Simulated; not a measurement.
Here is a calculation.

input.yaml

```yaml
crystal:
  lattice:
    - [1.3622969706, 0.7865225227, 4.24445499]
    - [-1.3622969706, 0.7865225227, 4.24445499]
    - [0.0, -1.5730450454, 4.24445499]
  atoms:
    - { symbol: Pt, position: [0.5, 0.5, 0.5] }
    - { symbol: Cu, position: [0.0, 0.0, 0.0] }
hamiltonian:
  xc: pbe
  pseudopotentials: { kind: paw }
kpoints:
  mp_grid: { grid: [8, 8, 8] }
scf:
  occupations: { method: fermi_dirac, width: 0.05 }
output:
  forces: true
  stress: true
elastic:
  mode: relaxed_ion
  stencil: two_point
```

Potentials or basis: built-in PAW.

Run with:

```bash
$ dft run input.yaml --threads 2 --pin off --max-ram 5632MiB --backend cpu --events-out ev --progress --plain --runs-dir out
```

Estimate the Voigt bulk modulus.

225 GPa.

What does it give for the band gap on the k mesh?

None (metal or under the smearing width).

Predict the pressure.

5.8 GPa.

Stress tensor (GPa, compression positive):
```
5.91 0.00 0.00
0.00 5.91 0.00
0.00 0.00 5.61
```

Caveat: the cell is more than 3 GPa from zero pressure, which shifts response properties; elastic constants of metals need much finer meshes, so these are rough. Spin-orbit coupling is left out, which matters for the levels of Pt.

The PBE elastic-constant run behind this (2 atoms in its input) took 49 s on 2 threads of Intel Xeon at 2.5 GHz (Skylake/Cascade Lake), with a peak memory of 0.45 GiB. The host was shared with other jobs. The program was a development build.
